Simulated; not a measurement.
**Al2Te5: the band gap up the ladder of functionals**

One table from this session's results is given with a row withheld; the runs are named, their logs left out.

Code: an electronic-structure code. PAW datasets, plane waves. Calculated at 0 K for a non-magnetic cell.

### The cell

The cell was relaxed beforehand with r2SCAN+rVV10.

The symmetry is C2/m (No. 12, monoclinic); conventional cell a = 13.687 Å, b = 4.173 Å, c = 9.923 Å, β = 126.7°, 32.45 Å³ an atom. Al has 4 Te at 2.57–2.68 Å; Te has 1 Al at 2.57 Å; Te has 4 Te at 3.02 Å; Te has 3 Al at 2.67–2.68 Å.

Structure file:

```cif
data_structure
_symmetry_space_group_name_H-M 'C2/m'
_symmetry_Int_Tables_number 12
_cell_length_a 13.6870
_cell_length_b 4.1731
_cell_length_c 9.9233
_cell_angle_alpha 90.000
_cell_angle_beta 126.726
_cell_angle_gamma 90.000
_cell_volume 454.29
loop_
_atom_site_label
_atom_site_type_symbol
_atom_site_symmetry_multiplicity
_atom_site_Wyckoff_symbol
_atom_site_fract_x
_atom_site_fract_y
_atom_site_fract_z
_atom_site_occupancy
Al1 Al 4 i 0.87256 0.50000 0.59694 1
Te1 Te 4 i 0.08849 0.50000 0.87547 1
Te2 Te 2 a 0.00000 0.00000 0.00000 1
Te3 Te 4 i 0.18195 0.00000 0.60724 1
```

Set-up of the first run:

input.yaml

```yaml
crystal:
  lattice:
    - [6.8433080077, -2.0865563555, 0.0504290971]
    - [6.8433080077, 2.0865563555, 0.0504290971]
    - [-5.9924724189, 0.0, 7.9096796312]
  atoms:
    - { symbol: Al, position: [0.3725551207, 0.3725551207, 0.5969355073] }
    - { symbol: Al, position: [0.6274448793, 0.6274448793, 0.4030644927] }
    - { symbol: Te, position: [0.5884874232, 0.5884874232, 0.8754682243] }
    - { symbol: Te, position: [0.4115125768, 0.4115125768, 0.1245317757] }
    - { symbol: Te, position: [0.0, 0.0, 0.0] }
    - { symbol: Te, position: [0.1819537512, 0.1819537512, 0.607241236] }
    - { symbol: Te, position: [0.8180462488, 0.8180462488, 0.392758764] }
kpoints:
  mp_grid: { grid: [6, 6, 4] }
  band_path:
    path:
      - [[0.0, 0.0, 0.0], [-0.2861768374821, 0.2861768374821, 2.944156781992e-18]]
      - [[-0.7138231625179, -0.2861768374821, -1.838341054764e-16], [-0.5, -0.5, -1.13155112555e-16], [0.0, 0.0, 0.0], [-0.5, -0.5, 0.5], [-0.7436612973278, -0.2563387026722, 0.5]]
      - [[-0.2563387026722, 0.2563387026722, 0.5], [-8.512885685943e-20, -3.17092532737e-19, 0.5], [0.0, 0.0, 0.0]]
      - [[-0.5, -1.846329661438e-19, 0.5], [0.0, 0.0, 0.0], [-0.5, 1.23681883099e-18, -9.191705273819e-17]]
    npoints: 10
hamiltonian:
  xc: pbe
scf:
  occupations: { method: fermi_dirac, width: 0.02 }
  n_extra_bands: 5
output:
  forces: true
  stress: true
  eigenvalues: true
  write_density: true
  write_potential: true
  elf: true
  volumetric_format: npy
```

On the command line:

```bash
$ dft run input.yaml --threads 4 --pin off --max-ram 5529MiB --backend cpu --events-out ev --progress --plain --runs-dir out
```

Steps of the session up to this table: PBE band path; r2SCAN at the same geometry; Single point with HSE06; PBE+SOC; PBE0.

One of the session's tables, all rows but one given; the rest of the session is left out.

```
  level  gap (eV)
    PBE      0.90
 r2SCAN      1.18
  HSE06         ?
PBE+SOC      0.87
   PBE0      2.21
```

**Question.** Estimate the row for HSE06.

The run gave: gap (eV): 1.55. In the column «gap (eV)» it lies between r2SCAN (1.18) and PBE0 (2.21).

Meshes: PBE 6×6×4, r2SCAN 6×6×4, HSE06 4×4×2, PBE+SOC 6×6×4, PBE0 4×4×2

PBE+SOC gives the least gap, 0.87 eV, and PBE0 the largest, 2.21 eV. Against HSE06, PBE is short by 0.65 eV, at 58 % of it, and r2SCAN 77 %. PBE0 lies 0.66 eV above HSE06, which differs from it by screening the long-range exchange.

To keep in mind: Warnings in the runs' records: stress exchange threshold loose, stress scf threshold loose.

Run times: 5 timed runs behind this (inputs of 7 atoms) took 17 s to 3.5 min of wall time each (median 1.7 min), on 4 threads of Arm Neoverse V1. Among them: PBE band structure, 17 s; r2SCAN single point, 25 s; HSE06 single point, 3.5 min; PBE0 single point, 3.5 min. The times give a sense of scale, and aren't a controlled comparison. The hosts were shared with other jobs. The program was a development build.
